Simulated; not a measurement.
## WC: one input, then a changed one

The geometry is COD entry 2102244, unchecked; take it as a test cell. The listed cell was then made from it by scaling, straining or moving an atom.

First run: DFT, PBE, PAW with the program's default frozen-core files, scalar-relativistic.

Command: `dft run input.yaml --threads 1 --pin off --max-ram 2048MiB --backend cpu --events-out ev --progress --plain --runs-dir out` The run took 5.1 s on 1 thread of Arm Neoverse V1, on a shared host, peak memory 0.38 GiB.

```yaml
crystal:
  lattice:
    - [2.8712014385, 0.0, 0.0]
    - [-1.4356007192, 2.4865333851, 0.0]
    - [0.0, 0.0, 2.8004222886]
  atoms:
    - { symbol: W, position: [0.0, 0.0, 0.0] }
    - { symbol: C, position: [0.6666666667, 0.3333333333, 0.5] }
kpoints:
  mp_grid: { grid: [13, 13, 12] }
scf:
  occupations: { method: fermi_dirac, width: 0.05 }
hamiltonian:
  xc: pbe
  pseudopotentials: { kind: paw }
output:
  forces: true
  stress: true
  eigenvalues: true
  efg: { contact_densities: true }
```

Result: converged; pressure 22.0 GPa; no gap on the k mesh; 6 SCF iterations.

Spin–orbit coupling is left out, though it moves levels of the heavy atoms by tenths of an eV or more.

The input is then changed:

```diff
@@ -10,5 +10,6 @@
   mp_grid: { grid: [13, 13, 12] }
 scf:
-  occupations: { method: fermi_dirac, width: 0.05 }
+  occupations: { method: fermi_dirac, width: 0.2 }
+  eigensolver: { kind: davidson }
 hamiltonian:
   xc: pbe
@@ -19,3 +20,6 @@
   eigenvalues: true
   efg: { contact_densities: true }
+accuracy: low
+basis:
+  precision: f64
```

(1) What does the second run give?

Answers

(1) It converged; energy at zero smearing +0.8 meV/atom from the first run; pressure 22.2 GPa; no gap on the k mesh; 6 SCF iterations.
